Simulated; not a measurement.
K2NaAlH6 (Fm-3m) from a database structure, relaxed with r2SCAN. Space group Fm-3m (No. 225), cubic; conventional cell a = 8.043 Å, 13.01 Å³ an atom. Around K lie 12 H at 2.85 Å; around Na lie 6 H at 2.26 Å; around Al lie 6 H at 1.76 Å; around H lie 1 Al at 1.76 Å and 1 Na at 2.26 Å and 4 K at 2.85 Å.

```
K Na Al H
1.0
     0.00000    4.02161    4.02161
     4.02161    0.00000    4.02161
     4.02161    4.02161    0.00000
K Na Al H
2 1 1 6
Direct
  0.25000 0.25000 0.25000
  0.75000 0.75000 0.75000
  0.50000 0.50000 0.50000
  0.00000 0.00000 0.00000
  0.21926 0.78074 0.21926
  0.21926 0.78074 0.78074
  0.78074 0.21926 0.78074
  0.78074 0.21926 0.21926
  0.78074 0.78074 0.21926
  0.21926 0.21926 0.78074
```

3 runs of a PAW code on this cell differ in the functional (and in the settings that go with it). Levels are in eV from each run's valence top; v1 is the last filled band, c1 the first empty one.

Run A, mean stress -0.1 GPa (compression positive):

| point | v2 | v1 | c1 | c2 |
| --- | --- | --- | --- | --- |
| Γ | -0.43 | -0.43 | 3.66 | 6.92 |
| X | -1.79 | 0.00 | 4.85 | 7.01 |
| U | -1.32 | -0.31 | 5.35 | 6.68 |
| L | -0.70 | -0.70 | 4.91 | 5.56 |
| W | -1.17 | -0.43 | 5.90 | 5.90 |

Run B, mean stress +0.3 GPa (compression positive):

| point | v2 | v1 | c1 | c2 |
| --- | --- | --- | --- | --- |
| Γ | -0.44 | -0.44 | 3.49 | 6.82 |
| X | -1.87 | 0.00 | 4.74 | 6.93 |
| U | -1.38 | -0.32 | 5.25 | 6.58 |
| L | -0.73 | -0.73 | 4.77 | 5.43 |
| W | -1.21 | -0.44 | 5.80 | 5.80 |

Run C, mean stress -1.8 GPa (compression positive):

| point | v2 | v1 | c1 | c2 |
| --- | --- | --- | --- | --- |
| Γ | -0.48 | -0.48 | 2.01 | 5.31 |
| X | -1.90 | 0.00 | 3.22 | 5.33 |
| U | -1.42 | -0.34 | 3.73 | 5.03 |
| L | -0.75 | -0.75 | 3.26 | 3.91 |
| W | -1.25 | -0.46 | 4.26 | 4.26 |

**Question.** Match the runs to LDA, r2SCANh, HSE06.

**Answer.** A is r2SCANh, B is HSE06, C is LDA. In order of the gap: LDA 2.01, HSE06 3.49, r2SCANh 3.66 eV.

(Simulation; spin polarisation is off.)

The program warns that its thresholds are loose for a hybrid's stress.

The meshes of the hybrids are coarse, so their gaps aren't converged to the digits shown.

Cost: 6 timed runs behind this (inputs of 10 atoms) took 1.4 to 61 s of wall time each (median 7.5 s), on 4 threads of Intel Xeon Platinum 8175M (Skylake/Cascade Lake). For example: LDA single point, 1.4 s; r2SCAN relaxation, 11 s; HSE06 single point, 42 s; r2SCANh single point, 61 s. Launch command: `dft run input.yaml --threads 4 --pin off --max-ram 7372MiB --backend cpu --events-out ev --progress --plain --runs-dir out`. Each time covers all that its run computed. The hosts were shared, so the times are rough. The program was a development build.
